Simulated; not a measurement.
# WO3 (Pmmn): single point with PBE

Aim: the single point of WO3 with PBE.

Program: an electronic-structure code. These are calculated values, not measurements. Logs are shortened: lines on timing, memory, paths and dates and some standing lists are left out, and cuts for length are marked.

### Step 1. The cell of the first run

It takes space group Pmmn (No. 59, orthorhombic). Conventional cell: a = 5.250 Å, b = 5.303 Å, c = 3.935 Å, α = 90.00°, β = 90.00°, γ = 90.00°. W (site symmetry mm2) is surrounded by 5 O at 1.73 to 1.88 Å. Around O (site symmetry mm2) lie 1 W at 1.73 Å. Around O (site symmetry -1) lie 2 W at 1.88 Å.

### Step 2. Single point, PBE (strained by -1 %)

input.yaml

```yaml
crystal:
  lattice:
    - [5.250069, 0.0, 0.0]
    - [0.0, 5.3031, 0.0]
    - [0.0, 0.0, 3.9348]
  atoms:
    - { symbol: W, position: [0.0, 0.5, 0.0664] }
    - { symbol: W, position: [0.5, 0.0, 0.9336] }
    - { symbol: O, position: [0.0, 0.5, 0.506] }
    - { symbol: O, position: [0.5, 0.0, 0.494] }
    - { symbol: O, position: [0.25, 0.25, 0.0] }
    - { symbol: O, position: [0.75, 0.25, 0.0] }
    - { symbol: O, position: [0.75, 0.75, 0.0] }
    - { symbol: O, position: [0.25, 0.75, 0.0] }
hamiltonian:
  xc: pbe
  pseudopotentials: { kind: paw }
kpoints:
  mp_grid: { grid: [4, 4, 5] }
scf:
  occupations: { method: fermi_dirac, width: 0.05 }
output:
  forces: true
  stress: true
  eigenvalues: true
```

Potentials or basis: built-in PAW.

On the command line:

```bash
$ dft run input.yaml --threads 4 --pin off --max-ram 11264MiB --backend cpu --events-out ev --progress --plain --runs-dir out
```

Standard output:

```text
Warning: RAYON_NUM_THREADS=4 ignored (pool sized by the plan → 4); use --threads N
Engine: dft, aarch64-unknown-linux-gnu
Pseudopotentials: kind: paw
Pseudopotential: W, paw, valence charge 14, recommended cutoff 420 eV (normal), W.paw
Pseudopotential: O, paw, valence charge 6, recommended cutoff 420 eV (normal), O.paw
Functional definition: PBE
  parameter kappa = 0.804
  parameter beta = 0.06672455060314922
  exchange = pbe_x(kappa = kappa, mu = beta*pi^2/3)
  correlation = pbe_c(beta = beta)
Crystal: 8 atoms, lattice volume = 109.551 Å³
Basis set: ecut = 420 eV, 2129 PW (Γ), exchange–correlation on 72×72×54 points (8 copies of the dense FFT grid, shifted against one another)
Bands: 40, of which v1, the nominal top of the filled ones, is band 32 counted from 1 (31 counted from 0)
Symmetry: 8 space group operations
Space group: Pmmn (ITA 59), of the structure as read, at distance tolerance 4.8e-5 Å
k-points: 27 of 80
Non-local potential: W, projectors of the file, l = 0: 3, l = 1: 2, l = 2: 2, l = 3: 1
Non-local potential: O, projectors of the file, l = 0: 2, l = 1: 2, l = 2: 1
PAW form: soft (Blöchl's): semilocal exchange-correlation on the pseudo side does not see the compensation charge
PAW one-centre angular grid: W, 590 points (default); XC on 64 Gauss nodes
PAW one-centre angular grid: O, 110 points (default); XC on 64 Gauss nodes
Initial density: superposition of atomic densities (neutral atoms: chi_scale 0, normalization atom), corrected by the library's trained network
Initial wavefunctions: pseudopotential atomic-orbital guess
Functional: x = pbe(κ = 0.804, μ = 0.2195149727645171), c = pbe(β = 0.06672455060314922)
SCF iter   1: F=—  HF=-24176.619488 eV  |F-HF|=—  |Δ(HF+E_count)|=         —  Δρ=2.87e-3  dr2=4.91e-3  ethr=1.77e-3  ⟨swp⟩=6.0  Hψ=4342  notcnv=0  defer=3
preconditioner: auto → Resta (q_TF=auto, 2.495 Å⁻¹)  ε∞=5.4  [insulator: Δε(μ)=0.676 eV  Ē_g=11.669 eV  σ=0.050 eV  W_gap=1.00  n_scr=30 (ndim 8)  ℏωp=24.6 eV  f_vac=0.196  D(μ)=0.01/eV (n_scr^D=0)  ε∞_Penn≈5.4]
SCF iter   2: F=—  HF=-24176.619770 eV  |F-HF|=—  |Δ(HF+E_count)|=   2.82e-4  Δρ=1.62e-3  dr2=1.35e-3  ethr=7.67e-6  ⟨swp⟩=2.0  Hψ=2123  notcnv=0  defer=19
SCF iter   3: F=—  HF=-24176.620076 eV  |F-HF|=—  |Δ(HF+E_count)|=   3.05e-4  Δρ=7.08e-4  dr2=4.51e-4  ethr=2.10e-6  ⟨swp⟩=2.3  Hψ=1653  notcnv=0  defer=7
automatic band count: iteration 3 solves 39 bands in place of 40: the levels show a gap, and the empty bands left out lie too high to hold charge; the band table lists the bands solved (type scf.n_extra_bands for more)
SCF iter   4: F=—  HF=-24176.620128 eV  |F-HF|=—  |Δ(HF+E_count)|=   5.20e-5  Δρ=1.23e-4  dr2=1.64e-5  ethr=7.04e-7  ⟨swp⟩=2.4  Hψ=1713  notcnv=0  defer=7
SCF iter   5: F=—  HF=-24176.619277 eV  |F-HF|=—  |Δ(HF+E_count)|=   8.51e-4  Δρ=4.59e-5  dr2=2.79e-6  ethr=2.57e-8  ⟨swp⟩=2.0  Hψ=1762  notcnv=0  defer=7
SCF iter   6: F=—  HF=-24176.619278 eV  |F-HF|=—  |Δ(HF+E_count)|=   1.19e-6  Δρ=3.37e-5  dr2=9.41e-7  ethr=4.35e-9  ⟨swp⟩=2.0  Hψ=1594  notcnv=0  defer=7
SCF iter   7: F=—  HF=-24176.619278 eV  |F-HF|=—  |Δ(HF+E_count)|=   1.82e-8  Δρ=1.58e-5  dr2=3.05e-7  ethr=1.47e-9  ⟨swp⟩=2.0  Hψ=1667  notcnv=0  defer=7
SCF iter   8: F=-24176.619278 eV  HF=-24176.619278 eV  |F-HF|=1.81e-8  |Δ(HF+E_count)|=   9.70e-9  Δρ=5.51e-6  dr2=4.23e-8  ethr=1.56e-10  ⟨swp⟩=7.6  Hψ=3860  notcnv=0
SCF 1 converged in 8 iterations: F = -24176.619278 eV  dr2 = 4.23e-8
SCF converged after 8 iterations
Free energy (F): -24176.619278 eV
Harris-Foulkes:  -24176.619278 eV  (|F-HF|=1.81e-8)
Internal energy: -24176.619163 eV  (E = F + TS)
E sigma→0 (E₀):  -24176.619221 eV
Entropy (-TS):   -0.000115 eV (-0.014 meV/atom)
Fermi energy:    6.656107 eV
--- Per-component energies (eV) ---
  E_band       = -692.552548
  E_kinetic    = 1947.169772
  E_local      = -5452.402503  (includes V_loc(G=0)·N_el)
  E_nonlocal   = 284.127567
  E_hartree    = 2013.451828
  E_xc         = -972.022349
  E_vxc        = -1035.844586  (∫ρ·V_xc dr)
  E_paw        = -18072.552778  (= ΣΔE_a)
  E_vpaw       = -462.516900  (= ΣTr[D̂ρ^β])
  E_aug_tail   = 0.014793  (compensation charges beyond the density's cutoff)
  E_ewald      = -3924.405494
  E_smearing   = -0.000115  (= −TS)
  E_closure    = 0.000000  (closes the sum)
  Σ components = -24176.619278   (vs F -24176.619278, Δ=0.00e0)
--- Forces (eV/Å), atoms counted from 1 ---
  atom   1  W      0.00000000     0.00000000    -0.57712120
  atom   2  W      0.00000000     0.00000000     0.57712120
  atom   3  O      0.00000000     0.00000000     1.09009165
  atom   4  O      0.00000000     0.00000000    -1.09009165
  atom   5  O      0.00000000     0.00000000     0.00000000
  atom   6  O     -0.00000000    -0.00000000     0.00000000
  atom   7  O      0.00000000     0.00000000     0.00000000
  atom   8  O      0.00000000    -0.00000000     0.00000000
  max |Σ_I F_I| component: 3.16e-30 eV/Å
--- Stress (GPa, compression-positive) ---
       10.709032       0.000000       0.000000
        0.000000       9.292702       0.000000
        0.000000       0.000000      10.792653
  P = ⅓ Tr σ = 10.2648 GPa (102.648 kbar)
--- Band table (eV; the first three rows and the last of 27) ---
  k-point 0: bands = ["-68.3158", "-68.3153", "-32.7258", "-32.7210", "-32.6574", "-32.6563", "-32.5778", "-32.5769", "-12.2743", "-11.4809", "-11.4674", "-11.3006", "-10.2044", "-10.1757", "-0.9631", "-0.6094", "0.5667", "2.1335", "2.1757", "3.0379", "3.3526", "3.3751", "3.4544", "3.4573", "3.7440", "4.6742", "4.6835", "4.7369", "5.0545", "5.1117", "5.2088", "6.3145", "6.9867", "8.0044", "8.0112", "11.3847", "11.4444", "11.4825", "11.9218"]
  k-point 1: bands = ["-68.3158", "-68.3153", "-32.7424", "-32.7373", "-32.6565", "-32.6554", "-32.5770", "-32.5761", "-12.1643", "-11.4621", "-11.1485", "-11.0711", "-10.1983", "-10.1696", "-0.9624", "-0.6113", "0.5945", "1.4320", "1.4664", "1.7396", "2.2575", "3.1851", "3.1904", "3.5796", "3.6052", "4.3337", "4.9762", "5.0664", "5.0866", "5.1366", "5.2216", "6.3173", "6.9914", "8.8516", "8.8569", "11.6035", "11.6369", "11.9192", "12.0909"]
  k-point 2: bands = ["-68.3157", "-68.3152", "-32.7691", "-32.7634", "-32.6550", "-32.6539", "-32.5757", "-32.5749", "-12.0481", "-11.4534", "-10.5766", "-10.5121", "-10.1883", "-10.1598", "-0.9616", "-0.6469", "-0.0201", "0.2088", "0.6400", "0.7660", "0.7987", "2.7856", "2.7922", "3.5349", "3.5742", "4.0257", "4.8537", "5.1049", "5.1967", "5.8493", "5.8563", "6.3212", "6.9983", "10.0830", "10.0853", "11.9144", "12.0147", "12.0406", "12.0887"]
  k-point 26: bands = ["-68.3154", "-68.3154", "-32.7662", "-32.7662", "-32.6593", "-32.6593", "-32.5709", "-32.5709", "-11.7259", "-11.7259", "-10.5408", "-10.5408", "-10.2169", "-10.2169", "-0.8179", "-0.8179", "0.0817", "0.0817", "0.7195", "0.7195", "2.6650", "2.6650", "2.8369", "2.8369", "3.9684", "3.9684", "4.2508", "4.2508", "4.4802", "4.4802", "5.8267", "5.8267", "10.1214", "10.1214", "10.5267", "10.5267", "12.0119", "12.0119", "13.3670"]
```

It took 2.6 s on 4 threads of Arm Neoverse V1, shared host; peak memory 0.44 GiB.

Results:

| Property | Result |
| --- | --- |
| Free energy | -24176.6193 eV |
| Pressure | 10.3 GPa |
| Largest force | 1.090 eV/Å |
| Band gap on the k mesh | 0.67 eV, indirect (least direct gap 0.67 eV) |

Forces on the atoms (eV/Å):
```
W    0.000  0.000 -0.577
W    0.000  0.000  0.577
O    0.000  0.000  1.090
O    0.000  0.000 -1.090
O    0.000  0.000  0.000
O    0.000  0.000  0.000
O    0.000  0.000  0.000
O    0.000  0.000  0.000
```

Caveat: odd divisions of the mesh miss points on the zone boundary, where band edges often lie, so the gap on the mesh can be too wide; the pressure holds a Pulay correction of +0.7 GPa for the finite cutoff; spin-orbit coupling is left out, which moves the levels of the heavy elements; the cell was measured hot, at 1200 K; forces of over 1 eV/Å show positions far from the minimum, so gaps and moduli don't describe the material at rest. A k mesh can miss the band edges.
